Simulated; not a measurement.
The system is NbPd2.

```
Pd Nb
1.0
    -1.41761    1.97229    4.22047
     1.41761   -1.97229    4.22047
     1.41761    1.97229   -4.22047
Pd Nb
2 1
Cartesian
  0.0000 0.0000 2.8144
  0.0000 0.0000 5.6265
  0.0000 0.0000 0.0000
```

The cell comes from a database or a generator and needn't be the stable form of this composition.

Program: an electronic-structure code. Alike in all runs: task band structure; cell as given; cutoff (eV) 237; smearing fermi-dirac 0.05 eV; basis error allowed 0.002 eV/atom. Hardware: 2 threads of Arm Neoverse V2 (shared host).

Q: Order these runs on this cell by their wall time, lowest first.
A. level PBEsol; potentials or basis all-electron LAPW, scalar-relativistic; spin off; k mesh 8 × 8 × 8
B. level r2SCAN; potentials or basis all-electron LAPW, scalar-relativistic; spin off; k mesh 11 × 11 × 11
C. level PBEsol; potentials or basis all-electron LAPW, relativistic spinors; spin SOC, no magnetisation; k mesh 8 × 8 × 8

A: A (27 s), B (55 s), C (320 s).

Caveats: the k mesh is thin for a metal, which can move the energy by tens of meV per atom (some runs).

Not every run made on this cell is shown here.
